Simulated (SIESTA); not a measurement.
The system is Cu2O (Cuprite).

```
Cu O
1.0
     4.26000    0.00000    0.00000
     0.00000    4.26000    0.00000
     0.00000    0.00000    4.26000
Cu O
4 2
Direct
  0.75000 0.25000 0.75000
  0.75000 0.75000 0.25000
  0.25000 0.75000 0.75000
  0.25000 0.25000 0.25000
  0.50000 0.50000 0.50000
  0.00000 0.00000 0.00000
```

```yaml
Program: SIESTA 5.4.2
Task: single point
Functional: PBE
Potentials_or_basis: PseudoDojo 0.4 standard (PBE files)
Basis: DZP (energy shift 0.003 Ry; two zetas on semicore shells)
Grid_cutoff: 800 Ry
Energy_shift: 0.003 Ry
k_mesh: 6 × 6 × 6
Occupations: fermi-dirac, width 0.05 eV
Spin: no spin polarisation
```

On this cell: pressure 4.2 GPa; largest force zero by symmetry; band gap on the k mesh 0.47 eV, direct.

The same run follows on a disturbed copy (atoms moved at random, drawn with an rms of 0.05 Å):

```
CELL_PARAMETERS angstrom
4.26000 0.00000 0.00000
0.00000 4.26000 0.00000
0.00000 0.00000 4.26000
ATOMIC_POSITIONS crystal
Cu 0.74916 0.23844 0.74106
Cu 0.74989 0.74585 0.23665
Cu 0.24438 0.75453 0.75575
Cu 0.25527 0.25484 0.24860
O 0.49676 0.50802 0.50465
O 0.99873 0.00252 0.99968
```

Question: What changes?

Answer: The energy moves by +5.3 meV/atom; pressure 4.3 GPa; largest force 0.608 eV/Å; band gap on the k mesh 0.47 eV, direct.

Forces on the atoms (eV/Å):
```
Cu  -0.294  0.389 -0.216
Cu  -0.346 -0.258  0.429
Cu   0.319 -0.271 -0.296
Cu  -0.147 -0.074 -0.057
O    0.316 -0.119 -0.126
O    0.150  0.334  0.264
```

Stress tensor (GPa, compression positive):
```
 4.28 -0.70 -0.81
-0.70  4.24  0.30
-0.81  0.30  4.23
```

Caveats: short orbitals over semicore shells can move pressures by several GPa; the basis of atomic orbitals isn't converged, which shifts pressures, moduli and gaps.

A k mesh can miss the band edges.

Of two timed runs behind this (PBE single point; inputs of 6 atoms), the shorter needed 2.6 min of wall time and the longer 3.3 min, on one thread of AMD EPYC 7R43 (Zen 3). Launch command: `siesta Cu2O.fdf > Cu2O.out 2>&1`. The hosts were shared, so the times are rough.
